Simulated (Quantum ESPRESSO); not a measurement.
The system is VO2.

```
CELL_PARAMETERS angstrom
2.51207 -1.53360 0.00000
2.51207 1.53360 0.00000
-1.55291 0.00000 4.80323
ATOMIC_POSITIONS crystal
V 0.00000 0.00000 0.00000
O 0.26167 0.26167 0.79892
O 0.73833 0.73833 0.20108
```

The cell comes from a database or a generator and needn't be the stable form of this composition.

```yaml
Program: Quantum ESPRESSO 7.5
Task: phonons
Functional: PBEsol
Potentials_or_basis: GBRV 1.5 PBEsol
Cutoff: 612 eV
Density_cutoff: 4898 eV
k_mesh: 4 × 4 × 2, shifted
Occupations: fermi-dirac, width 0.05 eV
Spin: collinear spin, ferromagnetic start
Starting_moments: "[2.0, 0.0, 0.0] μB"
Mixing_beta: 0.3
Most_SCF_iterations: 120
SCF_threshold: 6e-10 Ry
```

What is the highest optical frequency at the zone centre?

549 cm⁻¹, a mode of symmetry Ag (Raman).

Optical modes at Γ, degenerate ones joined:
| cm⁻¹ | components | symmetry | active in |
| --- | --- | --- | --- |
| 305i | 1 | Bu | IR |
| 187i | 1 | Au | IR |
| 321 | 1 | Bg | Raman |
| 369 | 1 | Ag | Raman |
| 514 | 1 | Bu | IR |
| 549 | 1 | Ag | Raman |

Caveat: the k mesh is coarse (spacing up to 0.65 Å⁻¹), so the values aren't converged; the atoms weren't relaxed first, which shifts the frequencies; the mesh is thin for the phonons of a metal; some modes are imaginary; the cell is more than 3 GPa from zero pressure, which shifts response properties.

The PBEsol phonon run behind this took 9.7 min on one thread of Intel Xeon Platinum 8175M (Skylake/Cascade Lake). The host was shared, so the time is rough.
